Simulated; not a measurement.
Input and command of a calculation (plane waves; scalar-relativistic PAW potentials unless the input names others):

```yaml
crystal:
  lattice:
    - [3.0992, 0.0, 0.0]
    - [0.0, 3.0992, 0.0]
    - [0.0, 0.0, 3.0992]
  atoms:
    - { symbol: Mg, position: [0.0, 0.0, 0.0] }
    - { symbol: Rh, position: [0.5290397522, 0.5, 0.5] }
basis:
  ecutwfc: 420
kpoints:
  mp_grid: { grid: [12, 12, 12] }
hamiltonian:
  xc: pbe
  hubbard: { sites: [{ species: Rh, l: d, u_eff: 40.0 }] }
scf:
  occupations: { method: gaussian, width: 0.1 }
  max_iter: 50
output:
  forces: true
  eigenvalues: true
  stress: true
```

```bash
dft run input.yaml --threads 1 --pin off --max-ram 1331MiB --backend cpu --events-out ev --progress --plain --runs-dir out
```

Abridged log:
```
Mg: projections on atomic orbitals take those of the free atom [He] 2s2 2p6 3s2, of charge +0.00 (hamiltonian.pseudopotentials.projection_atoms); the dataset's partial waves leave at most 2.0e-8 of an orbital's norm unspanned inside its sphere
Rh: projections on atomic orbitals take those of the free atom [Ar 3d10] 4s2 4p6 4d8 5s1, of charge +0.00 (hamiltonian.pseudopotentials.projection_atoms); the dataset's partial waves leave at most 8.9e-6 of an orbital's norm unspanned inside its sphere
Pseudopotentials: kind: paw
Pseudopotential: Mg, paw, valence charge 10, recommended cutoff 420 eV (normal)
Pseudopotential: Rh, paw, valence charge 17, recommended cutoff 420 eV (normal)
Functional definition: PBE
Crystal: 2 atoms, lattice volume = 29.768 Å³
Basis set: ecut = 420 eV, 587 PW (Γ), exchange–correlation on 48×48×48 points (8 copies of the dense FFT grid, shifted against one another)
Bands: 18, of which v1, the nominal top of the filled ones, is band 14 counted from 1 (13 counted from 0)
Symmetry: 8 space group operations
Space group: P4mm (ITA 99), of the structure as read, at distance tolerance 3.1e-5 Å
k-points: 196 of 1728 (time reversal used)
Initial density: superposition of atomic densities (chi_scale 0.1, normalization cell, long waves kept (reshape's long-wave potential 0.00 eV rms))
Initial wavefunctions: pseudopotential atomic-orbital guess
Functional: x = pbe(κ = 0.804, μ = 0.21951497), c = pbe(β = 0.06672455)
SCF iter   1: F=—  HF=-8313.033709 eV  |F-HF|=—  |Δ(HF+E_count)|=         —  Δρ=6.66e-2  dr2=1.78e0  ethr=3.10e-3  ⟨swp⟩=5.1  Hψ=17296  notcnv=0
SCF iter   2: F=—  HF=-8317.544613 eV  |F-HF|=—  |Δ(HF+E_count)|=    4.51e0  Δρ=4.91e-2  dr2=1.14e0  ethr=3.10e-3  ⟨swp⟩=2.0  Hψ=5883  notcnv=0  defer=85
SCF iter   3: F=—  HF=-8318.818504 eV  |F-HF|=—  |Δ(HF+E_count)|=    1.27e0  Δρ=3.35e-2  dr2=2.89e-1  ethr=3.10e-3  ⟨swp⟩=3.4  Hψ=7240  notcnv=0  defer=85
SCF iter   4: F=—  HF=-8318.731976 eV  |F-HF|=—  |Δ(HF+E_count)|=   8.65e-2  Δρ=2.82e-3  dr2=2.42e-3  ethr=1.07e-3  ⟨swp⟩=2.0  Hψ=7275  notcnv=0  defer=90
SCF iter   5: F=—  HF=-8318.732363 eV  |F-HF|=—  |Δ(HF+E_count)|=   3.87e-4  Δρ=7.22e-4  dr2=9.17e-5  ethr=8.95e-6  ⟨swp⟩=2.0  Hψ=5684  notcnv=0  defer=90
SCF iter   6: F=—  HF=-8318.732422 eV  |F-HF|=—  |Δ(HF+E_count)|=   5.88e-5  Δρ=1.22e-4  dr2=2.23e-6  ethr=3.40e-7  ⟨swp⟩=2.4  Hψ=5861  notcnv=0  defer=90
SCF iter   7: F=-8318.732424 eV  HF=-8318.732424 eV  |F-HF|=1.07e-8  |Δ(HF+E_count)|=   1.93e-6  Δρ=1.24e-5  dr2=2.26e-8  ethr=3.70e-10  ⟨swp⟩=5.5  Hψ=17708  notcnv=0
the search or the solves at the SCF's close seem to have found levels that the self-consistency loop had missed (the run counts 1). By its estimate they hold under 1e-12 electrons; where the run keeps them, the occupations were computed again with them
SCF 1 converged in 7 iterations: F = -8318.732424 eV  dr2 = 2.26e-8
SCF converged after 7 iterations
Free energy (F): -8318.732424 eV
Harris-Foulkes:  -8318.732424 eV  (|F-HF|=1.07e-8)
Internal energy: -8318.730365 eV  (E = F + TS)
E sigma→0 (E₀):  -8318.731394 eV
Entropy (-TS):   -0.002059 eV (-1.029 meV/atom)
Fermi energy:    11.800757 eV
--- Forces (eV/Å), atoms counted from 1 ---
  atom   1  Mg     0.13048666     0.00000000     0.00000000
  atom   2  Rh    -0.13047979     0.00000000     0.00000000
--- Stress (GPa, compression-positive) ---
        1.706041       0.000000       0.000000
        0.000000       1.757185       0.000000
        0.000000       0.000000       1.757185
  P = ⅓ Tr σ = 1.7401 GPa (17.401 kbar)
Occupation matrices written to <dir>
```

Q: What should be changed?

A: The fault is an enormous or negative U (hamiltonian.hubbard: not typed → {"sites": [{"species": "Rh", "l": "d", "u_eff": 40.0}]}, the first being the value of the sound run). Setting it back cures it. The run converged all the same, with an energy at zero smearing 4.4 eV/atom above the reference's (the Hamiltonian itself differs), pressure 1.74 GPa, largest force 0.130 eV/Å, no gap on the mesh, so convergence alone doesn't show that an input is right. A reference run from the same start on usual settings converged with pressure 2.97 GPa, largest force 0.517 eV/Å, no gap on the mesh.